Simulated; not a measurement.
**MnP, a database entry at a rescaled volume**

```
CELL_PARAMETERS angstrom
5.98337 0.00000 0.00000
0.00000 5.31990 0.00000
0.00000 0.00000 3.20913
ATOMIC_POSITIONS crystal
Mn 0.20000 0.00500 0.25000
Mn 0.80000 0.99500 0.75000
Mn 0.70000 0.49500 0.75000
Mn 0.30000 0.50500 0.25000
P 0.57000 0.19000 0.25000
P 0.43000 0.81000 0.75000
P 0.07000 0.31000 0.75000
P 0.93000 0.69000 0.25000
```

Method: r2SCAN, no spin polarisation; PAW, plane waves to 500 eV, 6×7×10 Γ-centred mesh, fermi-dirac occupations (width 0.1 eV), atoms fixed.

Is there a gap?

It is a metal, with about 10 states/eV a cell as the mean within 0.25 eV of the Fermi level, mostly Mn d (93 %).

Is it stable against the elements?

-0.35 eV an atom against the elements' usual phases (free molecules for gases, crystals otherwise, with no correction for O₂ or N₂), so it is bound against them; other compounds may still compete. Relaxing would lower it.

Which element gives electrons and which takes them?

Bader charges in e: Mn +0.65, P -0.65. In the mean Mn gives up most and P takes most.

What does the stress say?

The pressure is -19.8 GPa (compression positive), so with the atoms held at these fractions the cell would first shrink. The principal stresses -22.9, -19.4, -17.2 GPa differ, so its shape would change too.

Where is the largest force?

The largest is on P5 (and as large on other atoms): 0.26 eV/Å, components (-0.12, 0.24, 0.00). It makes 18° with the line to a nearest neighbour, Mn4 at 2.33 Å, pointing towards it.

Origin: a database entry at a rescaled volume. Caveats: no spin polarisation, so a magnetic state may lie lower; atoms or cell far from equilibrium.

Cost: the run behind this (8 atoms in its input) took 3.6 min (wall time) on one thread (processor not recorded). The program was a development build.
